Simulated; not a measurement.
GdS, space group Fm-3m: an equation of state with a fit, run with an electronic-structure code through its Python package.

`run_eos.py`:
```python
# -*- coding: utf-8 -*-
import dft as az
import numpy as np
from pymatgen.analysis.eos import EOS

OCCUPATIONS = 'fermi_dirac'
ECUT = 500
MESH = (9, 9, 9)

VECTORS = np.array([
    [0.0, 2.795598, 2.795598],
    [2.795598, 0.0, 2.795598],
    [2.795598, 2.795598, 0.0],
])
SITES = [
    ('Gd', [0.0, 0.0, 0.0], 9.1),
    ('S', [0.5, 0.5, 0.5], 0.0),
]


def build(cell):
    crystal = az.Crystal(lattice=az.Lattice.of(cell))
    for symbol, position, moment in SITES:
        crystal = crystal.atom(symbol, position, moment=moment or None)
    return crystal

volumes, energies, pressures = [], [], []
for scale in np.linspace(0.92, 1.08, 7):
    cell = VECTORS * scale ** (1 / 3)
    base = build(cell).calculation()
    base = base.pseudopotentials('paw')
    base = base.functional(az.Functional.PBESOL).occupations(OCCUPATIONS, width=150 * az.meV)
    base = base.spin(az.SpinTreatment.COLLINEAR)
    base = base.basis(ECUT)
    base = base.kpoints(*MESH)
    base = base.stress()
    summary = base.run().report
    volumes.append(abs(np.linalg.det(cell)) / len(SITES))
    energies.append(summary['free_energy_ev'] / len(SITES))
    pressures.append(np.trace(summary['stress_gpa']) / 3)
    print(f'V = {volumes[-1]:8.4f} A^3/atom  F = {energies[-1]:.5f} eV/atom  P = {pressures[-1]:8.3f} GPa')

for form in ['birch_murnaghan', 'vinet', 'murnaghan']:
    fit = EOS(eos_name=form).fit(volumes, energies)
    print(f'{form:18s} V0 {fit.v0:8.4f} A^3/atom  B0 {fit.b0_GPa:7.1f} GPa  B1 {fit.b1:5.2f}')
```

From its runs, with one value withheld:

| V (Å³/atom) | F less the lowest row shown (meV/atom) |
| --- | --- |
| 20.101 | ? |
| 20.683 | 3.73 |
| 21.266 | 0.00 |
| 21.849 | 5.01 |
| 22.431 | 17.51 |
| 23.014 | 36.42 |
| 23.597 | 60.81 |

What is the missing energy at 20.101 Å³ an atom?

A third-order Birch-Murnaghan fit, E = E0 + (9 V0 B0 / 16) [(t - 1)³ B' + (t - 1)² (6 - 4t)] with t = (V0/V)^(2/3), through the 6 rows shown gives V0 = 21.209 Å³, B0 = 88.7 GPa, B' = 4.65 and E0 = -0.04 meV. At V = 20.101 Å³, t = 1.03642, and the fit extrapolates to 17.68 meV. The run gave 17.66 meV, a miss of 0.02 meV.

What to keep in mind:
- Open f shells: without a Hubbard U, without spin-orbit coupling; the state reached hangs on the start and needn't be the lowest.
- Without U the f states sit at the Fermi level and can close a real gap.
- For a metal this k-point mesh is coarse: on a finer one energies can move by several to tens of meV an atom and pressures by half a GPa or more, differences at one mesh by less.
- Pressure is positive in compression.
- The structure comes from a database of computed cells and needn't be a stable or known phase.
- It ran for 55 s on 1 thread of Arm Neoverse V1, with other jobs on the host, peak memory 0.58 GiB.
